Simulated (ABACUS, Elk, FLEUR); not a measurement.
**8 crystals, 3 set-ups of PBEsol: the bulk modulus**

The same calculation (PBEsol, Γ-centred k mesh with a spacing near 0.25 Å⁻¹, Fermi-Dirac smearing of 0.05 eV, no spin-orbit coupling) was run on each cell with:

- A: ABACUS, PseudoDojo NC SR 0.4.1 PBEsol standard, cutoffs 1034 to 1143 eV
- B: Elk, APW+lo, large basis, all-electron
- C: FLEUR, all-electron

Moduli come from Birch-Murnaghan fits over scaled cells with fixed shape and fractions, which off cubic symmetry can lie above the relaxed values. Not every cell is the stable form of its formula. Spin polarisation and spin-orbit coupling are off unless named.

| crystal | A (GPa) | B (GPa) | C (GPa) |
| --- | --- | --- | --- |
| Pt (Fm-3m) | 287.32 | 286.05 | 287.00 |
| TiAs (P6_3/mmc, 4 atoms) | ? | 129.60 | 129.75 |
| BiTeBr (P3m1, 3 atoms) | ? | 42.84 | 42.88 |
| Pd (Fm-3m) | 206.38 | 204.95 | 205.52 |
| AlN (F-43m) | ? | 200.25 | 200.18 |
| AuIn2 (Fm-3m) | 61.30 | 61.58 | 61.10 |
| LiF (Fm-3m) | 72.94 | 72.47 | 75.07 |
| SbAs (R3m, 2 atoms) | 65.97 | 66.05 | 65.93 |

Task: Estimate what A gave in the places left open.

Result: In the rows shown A lies -0.03 % from the mean of the all-electron results in the median. The runs gave TiAs 129.57 GPa (-0.08 %); BiTeBr 42.78 GPa (-0.19 %); AlN 200.76 GPa (+0.27 %). The figures use the values as printed, and the reference carries errors of its own.

Wall times, where recorded: PBEsol single point in Elk (5 runs), 95 s to 26 min each on 4 threads; PBEsol equation of state in Elk (3 runs, 3 to 4 atoms), 4.4 to 16 min each on 8 threads. They ran on various AMD EPYC, Arm Neoverse and Intel Xeon processors. The hosts were shared with other jobs, which can slow a run.
